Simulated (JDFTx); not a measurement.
Input of a JDFTx 1.7.0 (patched build) run:

TiCo.in

```
include TiCo.lattice
coords-type Lattice
include TiCo.ionpos

ion-species pseudo/Co.upf
ion-species pseudo/Ti.upf
elec-cutoff 48 384
elec-ex-corr gga-PBE
kpoint-folding 9 9 9
elec-smearing Fermi 0.0018374661
elec-n-bands 23
spintype z-spin
initial-magnetic-moments Co 2 Ti 1
elec-initial-magnetization 3 no
add-U Co d 0.220496 Ti d 0.220496
electronic-SCF nIterations 100 energyDiffThreshold 1e-09
electronic-minimize nIterations 30 energyDiffThreshold 1e-7
converge-empty-states yes
forces-output-coords Cartesian

dump-name run.$VAR
dump End Ecomponents EigStats BandEigs Kpoints Forces Stress RhoAtom
```

Contents of TiCo.lattice:

```
lattice \
    5.6429319488     0.0000000000     0.0000000000 \
    0.0000000000     5.6429319488     0.0000000000 \
    0.0000000000     0.0000000000     5.6429319488
```

The input TiCo.ionpos:

```
ion Co     0.5000000000     0.5000000000     0.5000000000 1
ion Ti     0.0000000000     0.0000000000     0.0000000000 1
```

Potentials or basis: PseudoDojo-SR-PBE-0.5-standard with smoothed tails.

The run is started by

```console
$ jdftx -c 1 -i TiCo.in -o TiCo.out
```

Q: What does it give for the site moments?

A: Co +1.98; Ti -2.42 μB.

Q: Predict the absolute moment.

A: 4.23 μB per cell.

Q: Estimate the net moment.

A: -0.62 μB per cell.

Q: What does it give for the pressure?

A: 39.0 GPa.

Eigenvalues of the final occupation matrices:
| site | spin | trace | eigenvalues |
| --- | --- | --- | --- |
| atom 1 Co | 1 | 4.92 | 0.98 0.98 0.98 0.99 0.99 |
| atom 1 Co | 2 | 3.08 | 0.14 0.14 0.94 0.94 0.94 |
| atom 2 Ti | 1 | 0.63 | 0.09 0.09 0.15 0.15 0.15 |
| atom 2 Ti | 2 | 3.15 | 0.53 0.53 0.53 0.78 0.78 |

Caveat: the pressure on the cell as given is tens of GPa; the U is typed as a test and isn't derived for this compound. The state reached can hang on the start; a lower one may exist.

Run time: the PBE+U single point behind this (2 atoms in its input) took 3 min of wall time on one thread of Intel Xeon 6975P-C (Granite Rapids). The host was shared with other jobs, which can slow a run.
